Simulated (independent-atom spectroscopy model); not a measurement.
## Ca₂NiN₂: photoelectron survey

Material: Ca₂NiN₂, density 3.562 g/cm³ (from a cell in the Crystallography Open Database). Peak areas are calculated for a homogeneous solid (computed cross sections, dipole angular factors, TPP-2M paths, tabulated binding energies of the elements, no chemical shifts). The TPP-2M gap parameter is set to 0, which shortens the paths if the solid is an insulator. At this photon energy non-dipole terms are ignored and TPP-2M is extrapolated. Listed are full shells bound by more than 14 eV, with kinetic energy above 150 eV and area above 1 % of the strongest (a doublet is listed only if both partners pass the cuts on binding and kinetic energy, and then whole if its stronger partner passes 1 %); Auger lines and the 2s levels of N, O and F are left out, and shallow levels are bands in real solids.

Input settings:

```yaml
task: "xps"
elements: ["Ca", "Ni", "N"]
counts: [2, 1, 2]
density: 3.562   # g/cm^3
photon_energy: 2984.3   # eV
source_analyser_angle: 90   # deg
valence_electrons: 24
tpp_gap_parameter: 0.0   # eV
```

Conditions: photon energy 2984.3 eV, 90° between source and analyser.

| binding energy (eV) | assignment | relative intensity |
| --- | --- | --- |
| 25.4 | Ca 3p | 7.7 |
| 44.3 | Ca 3s | 11.4 |
| 66.2 | Ni 3p3/2 | 14.7 |
| 68.0 | Ni 3p1/2 | 7.7 |
| 110.8 | Ni 3s | 16.0 |
| 346.2 | Ca 2p3/2 | 43.4 |
| 349.7 | Ca 2p1/2 | 22.5 |
| 401.6 | N 1s | 31.7 |
| 438.4 | Ca 2s | 77.6 |
| 852.7 | Ni 2p3/2 | 100.0 |
| 870.0 | Ni 2p1/2 | 52.2 |
| 1008.6 | Ni 2s | 78.1 |

**Question.** How do the shares of the listed intensity compare with the atomic fractions?

**Answer.** Ni: 58.0 % of the intensity, 20.0 % of the atoms; Ca: 35.1 % of the intensity, 40.0 % of the atoms; N: 6.9 % of the intensity, 40.0 % of the atoms. Subshell cross sections and mean free paths differ from peak to peak.
